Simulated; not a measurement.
ZrB:

```
Zr B
1.0
     0.00000    2.32500    2.32500
     2.32500    0.00000    2.32500
     2.32500    2.32500    0.00000
Zr B
1 1
Direct
  0.00000 0.00000 0.00000
  0.50000 0.50000 0.50000
```

```yaml
Program: an electronic-structure code
Task: relaxation of cell and atoms
Functional: BLYP
Dispersion: D4
Potentials_or_basis: built-in PAW
Cutoff: "420 eV (not typed: the program's choice for these potentials)"
k_mesh: 10 × 10 × 10
Occupations: fermi-dirac, width 0.05 eV
Spin: no spin polarisation
```

At the start: volume 12.57 Å³/atom.

Question: How do energy, volume and symmetry change on relaxing?

Answer: It ends after 7 steps and the volume is 14.66 Å³/atom (+16.6 %); space group Fm-3m (No. 225, to 0.05 Å).

Step by step:
```
step  energy change (eV)  largest force (eV/Å)  volume (Å³)
   1              0.0000                0.0000        25.14
   2             -0.3720                0.0000        28.99
   3             -0.3732                0.0000        29.23
   4             -0.3733                0.0000        29.28
   5             -0.3783                0.0000        29.28
   6             -0.3783                0.0000        29.31
   7             -0.3783                0.0000        29.31
```

Final structure:
```
CELL_PARAMETERS angstrom
0.00000 2.44725 2.44725
2.44725 0.00000 2.44725
2.44725 2.44725 0.00000
ATOMIC_POSITIONS crystal
Zr 0.00000 0.00000 0.00000
B 0.50000 0.50000 0.50000
```

Caveat: the volume moved by over 15 %; the plane-wave basis is chosen anew once the cell has moved, so the energies of steps on either side of that aren't comparable; the volume moved by +17 % from the deposited cell, more than functionals usually miss; pairwise dispersion overbinds metals, which lowers pressure and volume; the PAW data sets come from PBE, with cores solved anew for the run's functional, which leaves a small shift of forces and pressure.

Timing: the BLYP+D4 cell relaxation behind this (2 atoms in its input) took 5.7 s of wall time on 2 threads of Arm Neoverse V1, with a peak memory of 0.31 GiB. Command: `dft run input.yaml --threads 2 --pin off --max-ram 5632MiB --backend cpu --events-out ev --progress --plain --runs-dir out`. The host was shared, and the program was a development build.
